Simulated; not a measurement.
# Sensitivity of the gradients in Al₂O₃ to the input

Cell: a Materials Project structure (computed, not necessarily an observed phase), taken as it stands.

```xyz
20
Lattice="3.1570 0.0000 0.0000 0.0000 12.0167 0.0000 -1.3951 0.0000 5.0120" Properties=species:S:1:pos:R:3 pbc="T T T"
Al    1.6113   10.0245    0.7922
Al    2.3369    6.8109    0.8925
Al    0.1225    0.8026    1.6135
Al    0.8481    4.0162    1.7138
Al    0.9138    8.0004    3.2982
Al    1.6394   11.2141    3.3985
Al   -0.5751    5.2058    4.1195
Al    0.1506    1.9921    4.2198
O     0.0494   10.4996    0.0304
O     1.8748    8.3450    0.0284
O     1.6927   11.9213    1.5531
O     0.7667    5.9130    0.9529
O     2.4100    4.4913    2.4756
O     0.5846    2.3366    2.4776
O     1.1773    9.6800    2.5344
O    -0.6481    7.5254    2.5364
O     0.9952    6.1037    4.0591
O     0.0692    0.0954    3.4589
O    -0.1129    3.6717    4.9836
O     1.7124    1.5171    4.9816
```

Atoms are numbered from 1 in the order listed; like atoms form one site, named after its first atom.

Reference run. Method: Kohn–Sham DFT, PBE, plane waves and PAW (field gradients read without the response of the frozen cores, which leaves them typically 4 to 6 % off), scalar-relativistic, 420 eV cutoff, Γ-centred 8×2×5 k-points, Fermi–Dirac smearing 0.02 eV.

Question: The input is changed as follows: `basis.ecutrho_ratio`: not typed → 9; `scf.n_extra_bands`: not typed → 1; `hamiltonian.xc`: pbe → pbesol. What happens to V_zz (10²¹ V/m²) and η?

Answer: 

```csv
site,atom,V_zz reference,η reference,V_zz changed,η changed
Al1,1,-1.81,0.23,-1.81,0.23
Al2,2,1.65,0.51,1.65,0.51
O9,9,-7.54,0.19,-7.36,0.19
O10,10,-4.78,0.32,-4.60,0.33
O11,11,-3.40,0.14,-3.32,0.16
```

The largest change of V_zz is on O9, from -7.54 to -7.36. In per cent, |V_zz| changes by 0 on Al, -4 to -2 on O (all sites that start above 0.5). SCF iterations: 7 and 8. New warnings: pseudo functional mismatch.

On the reference run: At this cell the PBE pressure is 7 GPa, so with PBE the cell would grow if it were relaxed. The entry's cell may itself be off.

Of two timed runs behind this (inputs of 20 atoms), the shorter took 19 s of wall time and the longer 21 s, on one thread of AMD EPYC 9R14 (Zen 4). Launch command: `dft run input.yaml --threads 1 --pin off --max-ram 3072MiB --backend cpu --events-out ev --progress --plain --runs-dir out`. The hosts were shared with other jobs. The program was a development build.
